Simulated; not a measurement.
# Two inputs for H₄NF

This input was run with an electronic-structure code:

```yaml
crystal:
  lattice:
    - [4.436, 0.0, 0.0]
    - [-2.218, 3.8416886912, 0.0]
    - [0.0, 0.0, 7.158]
  atoms:
    - { symbol: H, position: [0.3333333333, 0.6666666667, 0.2308] }
    - { symbol: H, position: [0.6666666667, 0.3333333333, 0.7308] }
    - { symbol: H, position: [0.4583, 0.5417, 0.4214] }
    - { symbol: H, position: [0.9166, 0.4583, 0.9214] }
    - { symbol: H, position: [0.4583, 0.9166, 0.4214] }
    - { symbol: H, position: [0.5417, 0.4583, 0.9214] }
    - { symbol: H, position: [0.0834, 0.5417, 0.4214] }
    - { symbol: H, position: [0.5417, 0.0834, 0.9214] }
    - { symbol: "N", position: [0.3333333333, 0.6666666667, 0.3735] }
    - { symbol: "N", position: [0.6666666667, 0.3333333333, 0.8735] }
    - { symbol: F, position: [0.3333333333, 0.6666666667, 0.0] }
    - { symbol: F, position: [0.6666666667, 0.3333333333, 0.5] }
kpoints:
  mp_grid: { grid: [5, 5, 3] }
scf:
  occupations: { method: fermi_dirac, width: 0.02 }
  mixing: { algorithm: anderson, beta: 0.05 }
hamiltonian:
  xc: pbe
  pseudopotentials: { kind: paw }
output:
  forces: true
  stress: true
  populations: true
  efg:
    quadrupole_moments_barn: { H: 0.00285783, "N": 0.02044 }
    contact_densities: true
basis:
  ecutwfc: "350 eV"
```

It converged. Of its output the block on the nuclei alone is shown, without the SCF iterations, energies, forces and stress (one atom of each set):

```
--- PAW observables at the nuclei: V_zz in 10²¹ V/m², potentials from the cell's mean, atoms counted from 1 ---
  atom   1  H  V_zz =    +2.846362   η = 0.0000   by run symmetry: allowed   C_q = +0.1967 MHz
            electrostatic potential = -31.793385 V   contact ρ = 2.998923 e/Å³
  atom   3  H  V_zz =    +2.937791   η = 0.0029   by run symmetry: allowed   C_q = +0.2030 MHz
            electrostatic potential = -31.788840 V   contact ρ = 3.021299 e/Å³
  atom   9  N  V_zz =    -0.166208   η = 0.0000   by run symmetry: allowed   C_q = -0.0821 MHz
            electrostatic potential = -504.177830 V   contact ρ = 1410.767221 e/Å³
  atom  11  F  V_zz =    +0.096603   η = 0.0000   by run symmetry: allowed
            electrostatic potential = -730.998605 V   contact ρ = 3127.642518 e/Å³
```

**Question.** Can these gradients be trusted, and how do they compare with a run on standard settings?

**Answer.** They agree with the standard run. Against the standard input the change is `scf.mixing.algorithm`: not typed → anderson; `scf.mixing.beta`: not typed → 0.05; `basis.ecutwfc`: not typed → 350 eV. A site carries the number of its first atom; V_zz in 10²¹ V/m².

```tsv
site	V_zz standard	η standard	V_zz here	η here
H1	2.87	0.00	2.85	0.00
H3	2.96	0.00	2.94	0.00
N	-0.17	0.00	-0.17	0.00
F	0.098	0.00	0.097	0.00
```

No V_zz moves by more than 0.03. In per cent, |V_zz| changes by -1 on H (all sites that start above 0.5). SCF iterations: 6 and 12. New warnings: cutoff below recommended. In the changed run the cutoff of 350 eV lies below the one recommended for these PAW files, yet the gradients stay close to the reference.

On the reference run: At this cell the principal stresses reach 5 GPa in size with PBE, which can matter for small gradients. The largest force is 1.2 eV/Å, so the atoms aren't at the calculated equilibrium and relaxing them would move these values. The lattice is static: at room temperature ammonium may turn and average the couplings of its hydrogen.

Time and hardware: of two timed runs behind this (inputs of 12 atoms), the shorter took 5.5 s of wall time and the longer 6.6 s, on one thread of Intel Xeon Platinum 8488C (Sapphire Rapids). Launch command: `dft run input.yaml --threads 1 --pin off --max-ram 2560MiB --backend cpu --events-out ev --progress --plain --runs-dir out`. The hosts were shared, and the program was a development build.
